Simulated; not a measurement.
Runs of the program on In2Au. It takes space group Fm-3m (No. 225, cubic). The conventional cell has a = 6.502 Å, b = 6.502 Å, c = 6.502 Å, α = 90.00°, β = 90.00°, γ = 90.00°. Au (site symmetry m-3m) has 8 In at 2.82 Å as nearest neighbours. In (site symmetry -43m) is surrounded by 4 Au at 2.82 Å.

| task | level | cell | smearing | gap on the mesh (eV) | pressure (GPa) | relaxed volume (Å³/atom) |
| --- | --- | --- | --- | --- | --- | --- |
| single point | PBE | as given | gaussian 0.019 eV | none | 5.6 | - |
| single point | PBE | as given | gaussian 0.023 eV | none | 5.7 | - |
| relaxation of cell and atoms | RPBE+D3(BJ) | relaxed | fermi-dirac 0.05 eV | - | 0.0 | 20.17 |
| single point | PBE | as given | gaussian 0.024 eV | none | 5.7 | - |
| relaxation of cell and atoms | PBE+D4 | relaxed | fermi-dirac 0.05 eV | none | 0.0 | (a) |

Alike in all rows: potentials or basis built-in PAW; no spin polarisation; k mesh 7 × 7 × 7; cutoff (eV) 420.

Question: Fill in the values left out.

Answer: (a) 24.00.

Caveats: the plane-wave basis is chosen anew once the cell has moved, so the energies of steps on either side of that aren't comparable (some runs); the volume moved by -12 % from the deposited cell, more than functionals usually miss (some runs); the PAW data sets come from PBE, with cores solved anew for the run's functional, which leaves a small shift of forces and pressure (some runs); pairwise dispersion overbinds metals, which lowers pressure and volume (some runs).

A k mesh can miss the band edges, and the runs leave out spin-orbit coupling on Au, In.

A gap of «none» marks a metal or a gap under the smearing width.

Wall time of the runs with 3 atoms in the input: PBE single point (3 runs), 1.5 to 2.1 s each on 2 threads of Arm Neoverse V1; RPBE+D3(BJ) cell relaxation, 3.6 s on 2 threads of Intel Xeon Platinum 8488C (Sapphire Rapids); PBE+D4 cell relaxation, 4.1 s on 2 threads of Intel Xeon Platinum 8488C (Sapphire Rapids). Each time covers all that its run computed. The hosts were shared with other jobs. The program was a development build.
